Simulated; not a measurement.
# BaF2 with a Ba vacancy: gradients before and after relaxing the atoms

Start: a supercell of BaF2 (fluorite type, Fm-3m) built from a Materials Project structure (computed, not necessarily an observed phase), with all atoms left at the host's positions.

```cif
data_Ba7F16
_symmetry_space_group_name_H-M 'Fm-3m'
_symmetry_Int_Tables_number 225
_cell_length_a 12.4515
_cell_length_b 12.4515
_cell_length_c 12.4515
_cell_angle_alpha 90.000
_cell_angle_beta 90.000
_cell_angle_gamma 90.000
loop_
_atom_site_label
_atom_site_type_symbol
_atom_site_symmetry_multiplicity
_atom_site_Wyckoff_symbol
_atom_site_fract_x
_atom_site_fract_y
_atom_site_fract_z
Ba1 Ba 24 d 0.2500 0.2500 0.0000
Ba7 Ba 4 b 0.5000 0.5000 0.5000
F8 F 32 f 0.1250 0.1250 0.1250
F11 F 32 f 0.6250 0.3750 0.3750
```

One atom of each set is listed; the run and its k-mesh use a cell of 23 atoms with edges of 8.80, 8.80, 8.80 Å.

All values are calculated (DFT, PBE, plane waves and PAW, scalar-relativistic, 420 eV cutoff, Γ-centred 3×3×3 k-points, Fermi–Dirac smearing 0.01 eV, cell charge -2), not measured.

The largest force at the start is 0.95 eV/Å. Relaxing the ions at fixed cell moves them by 0.281 Å at most (atom 19, F) and 0.171 Å rms.

```tsv
site	moved (Å)	first shell before	first shell after	V_zz before (10²¹ V/m²)	η before
Ba1	0.000	8 F at 2.70 Å	8 F at 2.62–2.72 Å	-5.31	0.70
F8	0.281	3 Ba at 2.70 Å	3 Ba at 2.62 Å	-1.30	0.00
F11	0.074	4 Ba at 2.70 Å	4 Ba at 2.62–2.72 Å	0.31	0.00
```

**Question.** How do the gradients change?

**Answer.** 

```tsv
site	V_zz after	η after	change of V_zz
Ba1	6.55	0.95	–
F8	-0.94	0.00	+0.36
F11	-0.67	0.00	-0.98
```

The largest change of V_zz along a kept axis is on F11, from 0.31 to -0.67. The whole tensor moves most on Ba1, by 7.18 along its most changed direction. In per cent, |V_zz| changes by -27 on F (all sites that start above 0.5, bar those whose gradient vanishes or changes sign or whose main axis turns by over 40°). V_zz changes sign on F11 (same axis). On Ba1 the largest principal value lies along another axis in the second run, so the two V_zz can't be compared directly. Sites without a gradient aren't listed.

The defect repeats with the cell of 23 atoms, so it feels its images: sites between two images don't show the values beside a lone defect, and zeros or small values of η there can come from the images' arrangement. A uniform background compensates the cell's charge. Without spin–orbit coupling (the program notes it for Ba) the gradients can shift by some per cent, and by up to a factor of two, as the program warns.
Before: The neighbours have not yet relaxed around the defect (largest force 0.95 eV/Å), so a real crystal will differ.

Time and hardware: of two timed runs behind this (inputs of 23 atoms), the shorter needed 45 s of wall time and the longer 98 s, on one thread of Arm Neoverse N1. Launch command: `dft run input.yaml --threads 1 --pin off --max-ram 2560MiB --backend cpu --events-out ev --progress --plain --runs-dir out`. The machines were shared, and the program was a development build.
